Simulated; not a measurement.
# Point defect: Al on a Si site in Si

Level of theory: DFT PBE, scalar-relativistic, plane waves, PAW. Run with 420 eV cutoff, 4×4×4 k-mesh, Gaussian smearing of 0.01 eV, collinear spin in charge 0 alone.

Host crystal, relaxed:

```
CELL_PARAMETERS angstrom
0.00000 2.73505 2.73505
2.73505 0.00000 2.73505
2.73505 2.73505 0.00000
ATOMIC_POSITIONS crystal
Si 0.25000 0.25000 0.25000
Si 0.00000 0.00000 0.00000
```

Supercell of 16 atoms, rows in host cell vectors: 0 -2 2; 0 0 2; -2 0 2. Atoms relax at the host's cell, keeping the symmetry that the supercell leaves at the site. The cell is small, so energies carry finite-size errors of tenths of an eV. The host's Kohn–Sham gap is 0.61 eV.

Starting moments were lost in some runs.

Defect: Al on a Si site, charge 0.

Command:

```bash
dft run input.yaml --threads 4 --pin off --max-ram 10240MiB --backend cpu --events-out ev --progress --plain --runs-dir out
```

The input:

```yaml
crystal:
  lattice:
    - [0.0, 5.4700936587, -5.4700936587]
    - [5.4700936587, 5.4700936587, 0.0]
    - [5.4700936587, 0.0, -5.4700936587]
  atoms:
    - { symbol: Al, position: [0.375, 0.375, 0.375], spin: 0.2 }
    - { symbol: Si, position: [0.375, 0.875, 0.375] }
    - { symbol: Si, position: [0.875, 0.375, 0.375] }
    - { symbol: Si, position: [0.875, 0.875, 0.375] }
    - { symbol: Si, position: [0.375, 0.375, 0.875] }
    - { symbol: Si, position: [0.375, 0.875, 0.875] }
    - { symbol: Si, position: [0.875, 0.375, 0.875] }
    - { symbol: Si, position: [0.875, 0.875, 0.875] }
    - { symbol: Si, position: [0.5, 0.5, 0.0], spin: 0.2 }
    - { symbol: Si, position: [0.5, 0.0, 0.0] }
    - { symbol: Si, position: [1.0, 0.5, 0.0] }
    - { symbol: Si, position: [1.0, 0.0, 0.0] }
    - { symbol: Si, position: [0.5, 0.5, 0.5], spin: 0.2 }
    - { symbol: Si, position: [0.5, 0.0, 0.5], spin: 0.2 }
    - { symbol: Si, position: [1.0, 0.5, 0.5], spin: 0.2 }
    - { symbol: Si, position: [1.0, 0.0, 0.5] }
  host:
    lattice:
      - [0.0, 2.7350468294, 2.7350468294]
      - [2.7350468294, 0.0, 2.7350468294]
      - [2.7350468294, 2.7350468294, 0.0]
    atoms:
      - { symbol: Si, position: [0.25, 0.25, 0.25] }
      - { symbol: Si, position: [0.0, 0.0, 0.0] }
basis:
  ecutwfc: 420
  xc_grid: 2
kpoints:
  mp_grid: { grid: [4, 4, 4], shift: [0.0, 0.0, 0.0] }
hamiltonian:
  xc: pbe
scf:
  occupations: { method: gaussian, width: 0.01 }
output:
  forces: true
  stress: false
  eigenvalues: true
  populations: true
  charged_corrections:
    defect_position: [0.375, 0.375, 0.375]
    epsilon: [[12.9823, 0.0, 0.0], [0.0, 12.9823, 0.0], [0.0, 0.0, 12.9823]]
  write_density: true
  write_potential: true
  elf: true
  volumetric_format: npy
magnetization:
  spin_polarized: true
relax:
  adjacent_minimum: "off"
  f_tol: 0.025
  max_steps: 45
```

From the output:

```
Warning: RAYON_NUM_THREADS=4 ignored (pool sized by the plan → 4); use --threads N
Crystal: 16 atoms, lattice volume = 327.351 Å³
Basis set: ecut = 420 eV, 6375 PW (Γ), exchange–correlation on 108×108×108 points (8 copies of the dense FFT grid, shifted against one another)
Bands: 48, of which v1, the nominal top of the filled ones, is band 32 counted from 1 (31 counted from 0)
Symmetry: 24 space group operations
Space group: F-43m (ITA 216), of the structure as read, at distance tolerance 6.9e-5 Å
k-points: 8 of 64 (time reversal used)
relax step   1: F+E_penalty+E_count = -10073.57935432 eV  Δ(F+E_penalty+E_count) = +0.000e0 eV  max|allowed force component| = 3.740e-1 eV/Å  Δτ_max = 0.0000 Å
relax step   2: F+E_penalty+E_count = -10073.63876320 eV  Δ(F+E_penalty+E_count) = -5.941e-2 eV  max|allowed force component| = 3.888e-2 eV/Å  Δτ_max = 0.0376 Å
relax step   3: F+E_penalty+E_count = -10073.63989531 eV  Δ(F+E_penalty+E_count) = -1.132e-3 eV  max|allowed force component| = 2.528e-3 eV/Å  Δτ_max = 0.0048 Å
SCF converged after 8 iterations
Free energy (F): -10073.639895 eV
E sigma→0 (E₀):  -10073.639713 eV
Fermi energy:    5.726916 eV
```

The relaxation gained 0.06 eV in 3 steps. It took 36 s on 4 threads of Arm Neoverse V1 (shared host), peak memory 0.81 GiB.